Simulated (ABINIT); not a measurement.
The system is HgS.

```
CELL_PARAMETERS angstrom
0.00000 2.79076 2.79076
2.79076 0.00000 2.79076
2.79076 2.79076 0.00000
ATOMIC_POSITIONS crystal
Hg 0.00000 0.00000 0.00000
S 0.50000 0.50000 0.50000
```

Measurements of this composition are mostly on another form, of space group No. 152.

* Program: ABINIT 10.8.3 (patched build)
* Task: single point
* Functional: PBE
* Potentials or basis: JTH PAW PBE v2.0
* Cutoff: 544 eV
* k mesh: 8 × 8 × 8
* Occupations: fermi-dirac, width 0.05 eV
* Spin: no spin polarisation

On this cell: pressure -0.5 GPa; largest force zero by symmetry; band gap on the k mesh none (metal or under the smearing width).

The same run follows on a disturbed copy (atoms moved at random, drawn with an rms of 0.05 Å):

```
CELL_PARAMETERS angstrom
0.00000 2.79076 2.79076
2.79076 0.00000 2.79076
2.79076 2.79076 0.00000
ATOMIC_POSITIONS crystal
Hg 0.98708 0.00570 0.00066
S 0.50421 0.49313 0.50371
```

**Question.** What does the disturbed cell give?

**Answer.** The energy (extrapolated to zero smearing) moves by +1.5 meV/atom; pressure -0.5 GPa; largest force 0.095 eV/Å; band gap on the k mesh none (metal or under the smearing width).

Forces on the atoms (eV/Å):
```
Hg  -0.038  0.084  0.020
S    0.038 -0.084 -0.020
```

Stress tensor (GPa, compression positive):
```
-0.50  0.03  0.00
 0.03 -0.33 -0.01
 0.00 -0.01 -0.54
```

Run times: of two timed runs behind this (PBE single point; inputs of 2 atoms), the shorter took 11 s of wall time and the longer 1.8 min, on one thread of AMD EPYC 9R45 (Zen 5). Launch command: `abinit run.abi > log 2>&1`. The hosts were shared, so the times are rough.
